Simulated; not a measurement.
A plane-wave DFT run (scalar-relativistic PAW potentials unless the input names others): input and command.

```yaml
crystal:
  lattice:
    - [2.8687411794, 0.0, 0.0]
    - [-1.4343705897, 2.4844027382, 0.0]
    - [0.0, 0.0, 24.3576542219]
  atoms:
    - { symbol: Ag, position: [0.0, 0.0, 0.3084718501] }
    - { symbol: Ag, position: [0.6666666667, 0.3333333333, 0.4044737951] }
    - { symbol: Ag, position: [0.3333333333, 0.6666666667, 0.4998323861] }
    - { symbol: Ag, position: [0.6666666667, 0.3333333333, 0.5953921551] }
    - { symbol: Ag, position: [0.3333333333, 0.6666666667, 0.6917122423] }
basis:
  ecutwfc: 420
kpoints:
  mp_grid: { grid: [12, 12, 1] }
hamiltonian:
  xc: pbesol
  hubbard: { sites: [{ species: Ag, l: f, u_eff: 4.0 }] }
scf:
  occupations: { method: gaussian, width: 0.1 }
  max_iter: 100
output:
  forces: true
  eigenvalues: true
efield:
  axis: 3
  dipole_correction: true
  ramp_width: 0.04
```

```bash
dft run input.yaml --threads 1 --pin off --max-ram 2560MiB --backend cpu --events-out ev --progress --plain --runs-dir out
```

Question: Will this input run?

Answer: The program refuses it, because of a U on a shell that isn't there (hamiltonian.hubbard: not typed → {"sites": [{"species": "Ag", "l": "f", "u_eff": 4.0}]}). Without that key it is accepted.

Abridged log:
```
Error: inconsistent input (hamiltonian.hubbard.sites[].l, hamiltonian.hubbard.sites[].shell): the file of Ag doesn't list 4f, and it can't be added: PBE doesn't bind the shell 4f of the free atom, whose level lies at +1.09 eV. Type an atom or ion with it (hamiltonian.pseudopotentials.projection_atoms), take another file or name another shell
```